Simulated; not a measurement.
**CaF2: 43Ca NMR of the central transition**

Cell: a Materials Project structure (computed, not necessarily an observed phase).

Space group Pnma (No. 62); a = 5.9291, b = 3.5636, c = 6.9918 Å.

| site | Wyckoff | site symmetry | x | y | z |
| --- | --- | --- | --- | --- | --- |
| Ca | 4c | .m. | 0.2491 | 0.2500 | 0.8881 |
| F5 | 4c | .m. | 0.4786 | 0.2500 | 0.1657 |
| F9 | 4c | .m. | 0.6435 | 0.7500 | 0.4265 |

One atom of each set is listed.

Method: Kohn–Sham DFT, r2SCAN, plane waves and PAW, scalar-relativistic, 500 eV cutoff, Γ-centred 4×6×3 k-points, Fermi–Dirac smearing 0.02 eV.

43Ca has I = 7/2 and Q = -40.80 mb (Pyykkö 2018); at 21.1 T its Larmor frequency is ν₀ = 60.5 MHz. Only the quadrupole interaction is simulated: positions count from each site's isotropic chemical shift, and J coupling is left out, as are shift anisotropy and dipolar coupling, which fast spinning averages.

Question: Simulate the second-order pattern (fast magic-angle spinning, Gaussian broadening 0.01 kHz) of site Ca (9 F at 2.29–2.72 Å).

Answer: The calculation gives C_Q = 1.82 MHz and η = 0.73, so ν_Q = 0.130 MHz and the centre of gravity lies at -2.71 ppm (-0.164 kHz).

offset (kHz), height and a bar:
```
  -0.3991          0 
  -0.3856          1 
  -0.3721          7 ##
  -0.3586          8 ##
  -0.3451          9 ###
  -0.3316         17 #####
  -0.3181         20 ######
  -0.3046         21 ######
  -0.2911         23 #######
  -0.2776         24 #######
  -0.2641         26 ########
  -0.2506         28 ########
  -0.2371         30 #########
  -0.2236         34 ##########
  -0.2101         60 ##################
  -0.1966        100 ##############################
  -0.1831         77 #######################
  -0.1695         73 ######################
  -0.1560         83 #########################
  -0.1425         79 ########################
  -0.1290         60 ##################
  -0.1155         52 ###############
  -0.1020         46 ##############
  -0.0885         42 #############
  -0.0750         39 ############
  -0.0615         36 ###########
  -0.0480         34 ##########
  -0.0345         32 ##########
  -0.0210         31 #########
  -0.0075         22 #######
   0.0060          1 
   0.0195          0
```

Timing: the run behind this (12 atoms in its input) took 25 s (wall time) on one thread of Intel Xeon Platinum 8375C (Ice Lake). The command was `dft run input.yaml --threads 1 --pin off --max-ram 2560MiB --backend cpu --events-out ev --progress --plain --runs-dir out`. The host was shared, and the program was a development build.
